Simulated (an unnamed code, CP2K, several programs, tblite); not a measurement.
Energy against volume for In2Te3 (Imm2) from a database structure, at fixed shape and fractional coordinates, computed by several methods (PBE and r2SCAN, where shown, with plane waves in the unnamed code); the cell shown is that of r2SCAN. With free coordinates or axes held, a curve is too stiff, and on another method's shape its minimum isn't the method's own volume. The symmetry is Imm2 (No. 44, orthorhombic); conventional cell a = 4.420 Å, b = 13.323 Å, c = 6.348 Å, 37.38 Å³ an atom. Around In lie 4 Te at 2.74–2.86 Å; around Te lie 3 In at 2.84–2.86 Å; around Te lie 2 In at 2.74 Å. Calculated for a static, non-magnetic cell. Energies count from each curve's lowest point; fits are third-order Birch-Murnaghan.

```xyz
5
Lattice="-2.2101 6.6616 3.1738 2.2101 -6.6616 3.1738 2.2101 6.6616 -3.1738" Properties=species:S:1:pos:R:3 pbc="T T T"
In    0.0000    2.1343    1.5214
In    2.2101    4.5273   -1.6523
Te    0.0000    8.6974    0.1628
Te    0.0000    0.0000    6.1539
Te    0.0000    4.6257    0.1628
```

Question: PBE, on the shape of its own relaxed cell, gives
```csv
V (Å³/atom),E (meV/atom)
35.965,16.75
37.112,3.95
38.260,0.00
39.408,3.47
40.556,13.18
```
What equilibrium volume and bulk modulus follow?

Answer: V₀ = 38.26 Å³ an atom and B₀ = 34 GPa.

light PBE (260 eV, its own mesh), on the shape of the cell shown:
```
V (Å³/atom)  E (meV/atom)
     34.391         61.08
     35.887         30.74
     37.382          3.28
     38.877          0.60
     40.372          0.00
     41.868         21.10
```
The points scatter about a smooth fit, as a low cutoff and a light mesh can make them, so no fit is quoted.

Question: PBE/DZVP (CP2K), on the shape of the cell shown, gives
```csv
V (Å³/atom),E (meV/atom)
32.896,137.91
35.139,47.13
37.382,5.95
39.625,0.00
41.868,19.11
```
What equilibrium volume and bulk modulus follow?

Answer: V₀ = 38.94 Å³ an atom and B₀ = 34 GPa.

r2SCAN, on the shape of its own relaxed cell:
```
V (Å³/atom)  E (meV/atom)
     35.139         18.73
     36.260          4.38
     37.382          0.00
     38.503          4.02
     39.625         15.11
```
V₀ = 37.37 Å³ an atom and B₀ = 40 GPa.

GFN2-xTB (tblite), on the shape of the cell shown, as a cluster of 40 atoms at the zone centre:
```tsv
V (Å³/atom)	E (meV/atom)
32.896	121.75
35.139	31.42
37.382	0.00
39.625	8.49
41.868	43.46
```
V₀ = 37.91 Å³ an atom and B₀ = 43 GPa.

Wall times, where recorded: PBE single point in the unnamed code (11 runs, 5 atoms), 3.2 to 19 s each on 2 threads; r2SCAN single point in the unnamed code (5 runs, 5 atoms), 38 to 44 s each on 2 threads. They ran on Arm Neoverse V2. Each time covers all that its run computed. The hosts were shared, so the times are rough. The unnamed code was a development build.
